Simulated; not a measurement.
# Gd2Mo2C3 (C2/m): a single-point run

Wanted: a converged single-point run for Gd2Mo2C3 (C2/m), and a check of what comes out. The structure is shown as the input types it.

Method: DFT PBE, scalar-relativistic, plane waves, PAW.

2 further runs of the same task are left out: 2 that didn't finish.

**1. The structure to begin with**

It takes space group C2/m (No. 12, monoclinic). The conventional cell has a = 11.886 Å, b = 3.367 Å, c = 5.776 Å, α = 90.00°, β = 113.37°, γ = 90.00°. Gd (site symmetry m) has 5 C at 2.47 to 2.58 Å as nearest neighbours. Around Mo (site symmetry m) lie 4 C at 2.06 to 2.16 Å. C (site symmetry m) has 3 Mo at 2.10 to 2.16 Å and 3 Gd at 2.47 to 2.57 Å as nearest neighbours. C (site symmetry 2/m) has 2 Mo at 2.06 Å and 4 Gd at 2.58 Å as nearest neighbours.

As a file:

```xyz
7
Lattice="5.9430 -1.6833 -0.0161 5.9430 1.6833 -0.0161 -2.2765 0.0000 5.3082" Properties=species:S:1:pos:R:3 pbc="T T T"
Gd    4.2424    0.0000    0.9404
Gd    5.3671    0.0000    4.3356
Mo    1.1439    0.0000    1.7181
Mo    8.4656    0.0000    3.5579
C     1.3036    0.0000    3.8722
C     8.3058    0.0000    1.4038
C     0.0000    0.0000    0.0000
```

**2. The run**

File input.yaml:

```yaml
crystal:
  lattice:
    - [5.9429604151, -1.6832968542, -0.0161066265]
    - [5.9429604151, 1.6832968542, -0.0161066265]
    - [-2.2764563248, 0.0, 5.3082104633]
  atoms:
    - { symbol: Gd, position: [0.3913067755, 0.3913067755, 0.1795288036], spin: 7.0 }
    - { symbol: Gd, position: [0.6086932245, 0.6086932245, 0.8204711964], spin: 7.0 }
    - { symbol: Mo, position: [0.1584100241, 0.1584100241, 0.3246211956] }
    - { symbol: Mo, position: [0.8415899759, 0.8415899759, 0.6753788044] }
    - { symbol: C, position: [0.2496817033, 0.2496817033, 0.7309917475] }
    - { symbol: C, position: [0.7503182967, 0.7503182967, 0.2690082525] }
    - { symbol: C, position: [0.0, 0.0, 0.0] }
basis:
  ecutwfc: "80 eV"
  ecutrho_ratio: 4
kpoints:
  mp_grid: { grid: [10, 10, 6] }
hamiltonian:
  xc: pbe
scf:
  occupations: { method: gaussian, width: 0.05 }
  max_iter: 100
output:
  forces: true
  stress: true
magnetization:
  spin_polarized: true
```

On the command line:

```sh
dft run input.yaml --threads 4 --pin off --max-ram 8192MiB --backend cpu --events-out ev --progress --plain --runs-dir out
```

What happens when this is run?

The program finished normally, with warnings (cutoff below recommended, seeded moment not kept). It gives a pressure of -42 GPa and a largest force of 6.0 eV/Å, which is large.

The suspect setting: basis.ecutwfc is 80 eV. The cutoff lies far under what these potentials need. The potentials' recommended cutoff is 420 eV.

Run again and compare: set basis.ecutwfc to 420.

Of two timed runs behind this (inputs of 7 atoms), the shorter needed 4.1 s of wall time and the longer 81 s, on 4 threads of Intel Xeon Platinum 8559C (Emerald Rapids). The hosts were shared with other jobs. The program was a development build.
